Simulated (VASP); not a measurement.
# InAs (P6_3mc) in VASP: further runs, part 2 of 3

VASP 6.6.1. The steps go on from the part before.

### Step 3. Band structure, rSCAN

The input, INCAR:

```
SYSTEM = InAs
PREC = Accurate
ENCUT = 520
EDIFF = 1E-6
ISMEAR = -1
SIGMA = 0.05
LREAL = .FALSE.
LASPH = .TRUE.
NELM = 80
ALGO = Normal
ISIF = 2
LWAVE = .FALSE.
LCHARG = .FALSE.
METAGGA = RSCAN
LMIXTAU = .TRUE.
```

The input, KPOINTS:

```
regular mesh
0
G
  7 7 4
  0 0 0
```

The input, POSCAR:

```
InAs
1.0
    4.3113997005      0.0000000000      0.0000000000
   -2.1556998503      3.7337816665      0.0000000000
    0.0000000000      0.0000000000      7.0887855800
In As
2 2
Direct
    0.3333333333      0.6666666667      0.0005881400
    0.6666666667      0.3333333333      0.5005881400
    0.3333333333      0.6666666667      0.3749118600
    0.6666666667      0.3333333333      0.8749118600
```

The input, KPOINTS_OPT:

```
path GMKGALHA,LM,KH
15
line-mode
reciprocal
 0.0000000000  0.0000000000  0.0000000000  G
 0.5000000000  0.0000000000  0.0000000000  M

 0.5000000000  0.0000000000  0.0000000000  M
 0.3333333333  0.3333333333  0.0000000000  K

 0.3333333333  0.3333333333  0.0000000000  K
 0.0000000000  0.0000000000  0.0000000000  G

 0.0000000000  0.0000000000  0.0000000000  G
 0.0000000000  0.0000000000  0.5000000000  A

 0.0000000000  0.0000000000  0.5000000000  A
 0.5000000000  0.0000000000  0.5000000000  L

 0.5000000000  0.0000000000  0.5000000000  L
 0.3333333333  0.3333333333  0.5000000000  H

 0.3333333333  0.3333333333  0.5000000000  H
 0.0000000000  0.0000000000  0.5000000000  A

 0.5000000000  0.0000000000  0.5000000000  L
 0.5000000000  0.0000000000  0.0000000000  M

 0.3333333333  0.3333333333  0.0000000000  K
 0.3333333333  0.3333333333  0.5000000000  H
```

Potentials or basis: VASP PAW PBE potentials, release 64 (In_d, As).

The run is started by

```console
> cat potpaw_PBE.64/In_d/POTCAR potpaw_PBE.64/As/POTCAR > POTCAR
> mpirun -np 1 vasp_std > vasp.out
```

OUTCAR:

```text
SYSTEM = InAs
   PREC = Accurate
   ENCUT = 520
   EDIFF = 1E-6
   ISMEAR = -1
   LREAL = .FALSE.
   LASPH = .TRUE.
   NELM = 80
   ISIF = 2
   METAGGA = RSCAN

 ion  position               nearest neighbor table
   1  0.333  0.667  0.001-   4 2.64   4 2.64   4 2.64   3 2.65
   2  0.667  0.333  0.501-   3 2.64   3 2.64   3 2.64   4 2.65
   3  0.333  0.667  0.375-   2 2.64   2 2.64   2 2.64   1 2.65
   4  0.667  0.333  0.875-   1 2.64   1 2.64   1 2.64   2 2.65

  LATTYP: Found a hexagonal cell.
 ALAT       =     4.3113997005
 C/A-ratio  =     1.6441958697

  Lattice vectors:

 A1 = (   4.3113997005,   0.0000000000,   0.0000000000)
 A2 = (  -2.1556998503,   3.7337816665,   0.0000000000)
 A3 = (   0.0000000000,   0.0000000000,   7.0887855800)

Analysis of symmetry for initial positions (statically):
=====================================================================
 Subroutine PRICEL returns:
 Original cell was already a primitive cell.

 Routine SETGRP: Setting up the symmetry group for a
 hexagonal supercell.

 Subroutine GETGRP returns: Found 12 space group operations
 (whereof  6 operations were pure point group operations)
 out of a pool of 24 trial point group operations.

The static configuration has the point symmetry C_3v.
 The point group associated with its full space group is C_6v.

Analysis of symmetry for dynamics (positions and initial velocities):
=====================================================================
 Subroutine PRICEL returns:
 Original cell was already a primitive cell.

 Routine SETGRP: Setting up the symmetry group for a
 hexagonal supercell.

 Subroutine GETGRP returns: Found 12 space group operations
 (whereof  6 operations were pure point group operations)
 out of a pool of 24 trial point group operations.

The dynamic configuration has the point symmetry C_3v.
 The point group associated with its full space group is C_6v.

 Subroutine INISYM returns: Found 12 space group operations
 (whereof  6 operations are pure point group operations),
 and found     1 'primitive' translations

----------------------------------------------------------------------------------------

                                     Primitive cell

  volume of cell :     114.1140

  direct lattice vectors                    reciprocal lattice vectors
     4.311399700  0.000000000  0.000000000     0.231943236  0.133912490  0.000000000
    -2.155699850  3.733781667  0.000000000     0.000000000  0.267824980  0.000000000
     0.000000000  0.000000000  7.088785580     0.000000000  0.000000000  0.141067887

  length of vectors
     4.311399700  4.311399701  7.088785580     0.267824980  0.267824980  0.141067887

  position of ions in fractional coordinates (direct lattice)
     0.333333333  0.666666667  0.000588140
     0.666666667  0.333333333  0.500588140
     0.333333333  0.666666667  0.374911860
     0.666666667  0.333333333  0.874911860

  ion indices of the primitive-cell ions
   primitive index   ion index
                 1           1
                 2           2
                 3           3
                 4           4

----------------------------------------------------------------------------------------

 KPOINTS: regular mesh

Automatic generation of k-mesh.
 Grid dimensions read from file:
 generate k-points for:    7    7    4

 Generating k-lattice:

  Cartesian coordinates                     Fractional coordinates (reciprocal lattice)
     0.033134748  0.019130356  0.000000000     0.142857143 -0.000000000  0.000000000
     0.000000000  0.038260711  0.000000000     0.000000000  0.142857143  0.000000000
     0.000000000  0.000000000  0.035266972     0.000000000  0.000000000  0.250000000

  Length of vectors
     0.038260711  0.038260711  0.035266972

  Shift w.r.t. Gamma in fractional coordinates (k-lattice)
     0.000000000  0.000000000  0.000000000

 Subroutine IBZKPT returns following result:
 ===========================================

 Found     24 irreducible k-points:

 Following reciprocal coordinates:
            Coordinates               Weight
  0.000000  0.000000  0.000000      1.000000
  0.142857 -0.000000  0.000000      6.000000
  0.285714 -0.000000  0.000000      6.000000
  0.428571  0.000000  0.000000      6.000000
  0.142857  0.142857  0.000000      6.000000
  0.285714  0.142857  0.000000     12.000000
[... 16 lines left out ...]
  0.428571  0.142857  0.500000      6.000000
  0.285714  0.285714  0.500000      6.000000
   k-points           NKPTS =     24   k-points in BZ     NKDIM =     24   number of bands    NBANDS=     22
   number of dos      NEDOS =    301   number of ions     NIONS =      4
   total plane-waves  NPLWV =  55296
   dimension x,y,z NGX =    32 NGY =   32 NGZ =   54
   dimension x,y,z NGXF=    64 NGYF=   64 NGZF=  108
   ions per type =               2   2
   NGX,Y,Z   is equivalent  to a cutoff of  12.34, 12.34, 12.66 a.u.
   NGXF,Y,Z  is equivalent  to a cutoff of  24.68, 24.68, 25.33 a.u.
 SYSTEM =  InAs
   PREC   = accura    normal or accurate (medium, high low for compatibility)
   ISTART =      0    job   : 0-new  1-cont  2-samecut
   ICHARG =      2    charge: 1-file 2-atom 10-const
   ISPIN  =      1    spin polarized calculation?
   LNONCOLLINEAR =      F non collinear calculations
   LSORBIT =      F    spin-orbit coupling
   LASPH  =      T    aspherical Exc in radial PAW
   ENCUT  =  520.0 eV  38.22 Ry    6.18 a.u.   8.02  8.02 13.18*2*pi/ulx,y,z
   NELM   =     80;   NELMIN=  2; NELMDL= -5     # of ELM steps
   EDIFF  = 0.1E-05   stopping-criterion for ELM
   LREAL  =      F    real-space projection
   EDIFFG = 0.1E-04   stopping-criterion for IOM
   NSW    =      0    number of steps for IOM
   IBRION =     -1    ionic relax: 0-MD 1-quasi-New 2-CG
   NFREE  =      0    steps in history (QN), initial steepest desc. (CG)
   ISIF   =      2    stress and relaxation
   ISYM   =      2    0-nonsym 1-usesym 2-fastsym
   POTIM  = 0.5000    time-step for ionic-motion
   TEBEG  =    0.0;   TEEND  =   0.0 temperature during run
   PSTRESS=    0.0 pullay stress
   NELECT =      36.0000    total number of electrons
   NUPDOWN=      -1.0000    fix difference up-down
   EMIN   =  10.00;   EMAX   =-10.00  energy-range for DOS
   EFERMI =   0.00;   METHOD = LEGACY
   ISMEAR =    -1;   SIGMA  =   0.05  broadening in eV -4-tet -1-fermi 0-gaus
   EFERMI_NEDOS =   21; number of points for ismear=-14 and -15
   IALGO  =     38    algorithm
   IMIX   =      4    mixing-type and parameters
     AMIX     =   0.40;   BMIX     =  1.00
     AMIX_MAG =   1.60;   BMIX_MAG =  1.00
  volume/ion in A,a.u.               =      28.53       192.52
  Fermi-wavevector in a.u.,A,eV,Ry     =   1.114455  2.106015 16.898580  1.242011
  Thomas-Fermi vector in A             =   2.251050
   LORBIT       =      0    0 simple, 1 ext, 2 COOP (PROOUT), +10 PAW based schemes
   METAGGA = RSCAN    functional components
   LHFCALC =     F    Hartree Fock is set to
   AEXX    =    0.0000 exact exchange contribution
   IVDW    =     0    specifies the selected vdW correction
   LEPSILON=     F    determine dielectric tensor
   LRPA    =     F    only Hartree local field effects (RPA)
 non-spin polarized calculation
  energy-cutoff  :      520.00
  volume of cell :      114.11
 maximum number of plane-waves:      3091
   NGX = 17   NGY = 17   NGZ = 27

 number of electron      36.0000008 magnetization

 Free energy of the ion-electron system (eV)
  ---------------------------------------------------
  ext. energy  EPLUGINS =         0.00000000
  ---------------------------------------------------
  free energy    TOTEN  =      -131.06759740 eV

  energy without entropy =     -131.06657925  energy(sigma->0) =     -131.06708833

 E-fermi :   4.0477     XC(G=0):  -9.5467

 val. band max:        3.9725263526   @ k =   0.0000   0.0000   0.0000
 cond. band min:       4.0632669593   @ k =   0.0000   0.0000   0.0000
 fundamental gap:      0.0907406067
 Fermi energy:         4.0476896969

 k-point     1 :       0.0000    0.0000    0.0000
  band No.  band energies     occupation
      1     -11.0266      2.00000
      2     -10.9096      2.00000
      3     -10.9085      2.00000
      4     -10.9085      2.00000
      5     -10.8885      2.00000
      6     -10.8884      2.00000
[... 574 lines left out ...]
      6     -10.8581      2.00000
[... 14 lines left out ...]
     21       8.8575      0.00000
     22       8.8576      0.00000

------------------------ aborting loop because EDIFF is reached ----------------------------------------

  FORCE on cell =-STRESS in cart. coord.  units (eV):
  Direction    XX          YY          ZZ          XY          YZ          ZX
  --------------------------------------------------------------------------------------
  -------------------------------------------------------------------------------------
  Total       -0.0600152     -0.0600152     -0.0926037      0.0000000     -0.0000000     -0.0000000
  in kB       -0.8426222     -0.8426222     -1.3001686      0.0000000     -0.0000000     -0.0000000
  external PRESSURE =      -0.9951377 kB  Pullay stress =       0.0000000 kB

 VOLUME and BASIS-vectors are now :
 -----------------------------------------------------------------------------
  energy-cutoff  :      520.00
  volume of cell :      114.11
      direct lattice vectors                 reciprocal lattice vectors
     4.311399700  0.000000000  0.000000000     0.231943236  0.133912490  0.000000000
    -2.155699850  3.733781667  0.000000000     0.000000000  0.267824980  0.000000000
     0.000000000  0.000000000  7.088785580     0.000000000  0.000000000  0.141067887

 POSITION                                       TOTAL-FORCE (eV/Angst)
 -----------------------------------------------------------------------------------
     -0.00000      2.48919      0.00417        -0.000000      0.000000      0.005491
      2.15570      1.24459      3.54856         0.000000     -0.000000      0.005491
     -0.00000      2.48919      2.65767        -0.000000     -0.000000     -0.005491
      2.15570      1.24459      6.20206        -0.000000     -0.000000     -0.005491
 -----------------------------------------------------------------------------------
    total drift:                               -0.000000      0.000000     -0.000629

  FREE ENERGIE OF THE ION-ELECTRON SYSTEM (eV)
  ---------------------------------------------------
  free  energy   TOTEN  =      -131.0675973981 eV

  energy  without entropy=     -131.0665792520  energy(sigma->0) =     -131.06708833
```

It took 13 min on 1 thread of AMD EPYC 9R14 (Zen 4), shared host; peak memory 0.24 GiB.

What came out:

```
Free energy             : -131.0676 eV
Pressure                : -0.1 GPa
Largest force           : 0.005 eV/Å
Band gap on the k mesh  : 0.09 eV, direct
Band gap along the path : 0.09 eV, direct
```

Forces in eV/Å, atoms in the order of the input:
```
In   0.000  0.000  0.005
In   0.000  0.000  0.005
As   0.000  0.000 -0.005
As   0.000  0.000 -0.005
```

Levels at the corners of the path, in eV from the valence-band top:
| point | band 14 | band 15 | band 16 | band 17 | band 18 | band 19 | band 20 | band 21 | band 22 |
| --- | --- | --- | --- | --- | --- | --- | --- | --- | --- |
| Γ | -1.03 | -1.03 | -0.13 | 0.00 | 0.00 | 0.09 | 1.01 | 4.08 | 4.08 |
| M | -5.06 | -3.44 | -2.32 | -1.92 | -1.01 | 1.89 | 2.38 | 3.86 | 4.97 |
| M | -5.06 | -3.44 | -2.32 | -1.92 | -1.01 | 1.89 | 2.38 | 3.86 | 4.97 |
| K | -5.41 | -3.80 | -2.52 | -2.52 | -2.30 | 2.77 | 4.38 | 4.38 | 6.43 |
| K | -5.41 | -3.80 | -2.52 | -2.52 | -2.30 | 2.77 | 4.38 | 4.38 | 6.40 |
| Γ | -1.03 | -1.03 | -0.13 | 0.00 | 0.00 | 0.09 | 1.01 | 4.08 | 4.08 |
| Γ | -1.03 | -1.03 | -0.13 | 0.00 | 0.00 | 0.09 | 1.01 | 4.08 | 4.08 |
| A | -3.73 | -0.57 | -0.57 | -0.57 | -0.57 | 1.55 | 1.55 | 4.73 | 4.73 |
| A | -3.73 | -0.57 | -0.57 | -0.57 | -0.57 | 1.55 | 1.55 | 4.73 | 4.73 |
| L | -5.77 | -1.85 | -1.85 | -1.76 | -1.76 | 1.66 | 1.66 | 3.46 | 3.46 |
| L | -5.77 | -1.85 | -1.85 | -1.76 | -1.76 | 1.66 | 1.66 | 3.46 | 3.46 |
| H | -5.75 | -3.18 | -3.18 | -1.48 | -1.48 | 2.44 | 2.44 | 4.86 | 4.86 |
| H | -5.75 | -3.18 | -3.18 | -1.48 | -1.48 | 2.44 | 2.44 | 4.86 | 4.86 |
| A | -3.73 | -0.57 | -0.57 | -0.57 | -0.57 | 1.55 | 1.55 | 4.73 | 4.73 |
| L | -5.77 | -1.85 | -1.85 | -1.76 | -1.76 | 1.66 | 1.66 | 3.46 | 3.46 |
| M | -5.06 | -3.44 | -2.32 | -1.92 | -1.01 | 1.89 | 2.38 | 3.86 | 4.97 |
| K | -5.41 | -3.80 | -2.52 | -2.52 | -2.30 | 2.77 | 4.38 | 4.38 | 6.40 |
| H | -5.75 | -3.18 | -3.18 | -1.48 | -1.48 | 2.44 | 2.44 | 4.86 | 4.86 |

Caveat: the PAW data sets were made with another functional, which shifts forces and pressure a little; spin-orbit coupling is left out, which moves the levels of the heavy elements.

[end of part 2 of 3]
